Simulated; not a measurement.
# Stress against strain in Be₂C

```xyz
3
Lattice="0.0000 2.1650 2.1650 2.1650 0.0000 2.1650 2.1650 2.1650 0.0000" Properties=species:S:1:pos:R:3 pbc="T T T"
Be    1.0825    1.0825    1.0825
Be    3.2475    3.2475    3.2475
C     0.0000    0.0000    0.0000
```

Atoms are numbered in the order listed.

The geometry is COD entry 9009053, unchecked; take it as a test cell.

Level of theory: DFT, LDA, all-electron LAPW, scalar-relativistic.

Settings: a Γ-centred 14×14×14 k mesh, Fermi–Dirac smearing of 0.08 eV, basis error target 0.5 meV/atom, no spin polarisation.

The strain is applied along the Cartesian axes of the cell as listed (the other components stay zero). Fractional coordinates are held (clamped ions).

σ is the change of stress from the unstrained cell, whose pressure is -8.77 GPa (positive in compression); in σ tension is positive, so slopes are stress–strain coefficients at that pressure.

Only quantities that a quadratic follows smoothly over the whole series are listed; rougher ones are left out.

```
    εzz  σzz (GPa)  σxx (GPa)
-0.0200     -11.54      -0.11
-0.0100      -5.65      -0.04
 0.0000       0.00       0.00
 0.0200      10.67      -0.05
```

Question: Fit the series and read off the stiffness at zero strain.

Answer: Least-squares fits y = p0 + p1 x + p2 x² to the rows give σzz (GPa): p1 = 555, p2 = -1100; σxx (GPa): p1 = 1.54, p2 = -200. So C11 = 555 GPa and C12 = 2 GPa, which gives B = (C11 + 2 C12)/3 = 186 GPa.

Question: One run, at εzz = 0.0100, is withheld. Predict its row.

Answer: The fits give 5.45, -0.01; the run gave 5.44, -0.01.

Time and hardware: 5 timed runs behind this (inputs of 3 atoms) needed 6.9 to 17 s of wall time each (median 14 s), on one thread of Intel Xeon 6975P-C (Granite Rapids) or Intel Xeon Platinum 8488C (Sapphire Rapids). Launch command: `dft run input.yaml --threads 1 --pin off --max-ram 4096MiB --backend cpu --events-out ev --progress --plain --runs-dir out`. The hosts were shared with other jobs. The program was a development build.
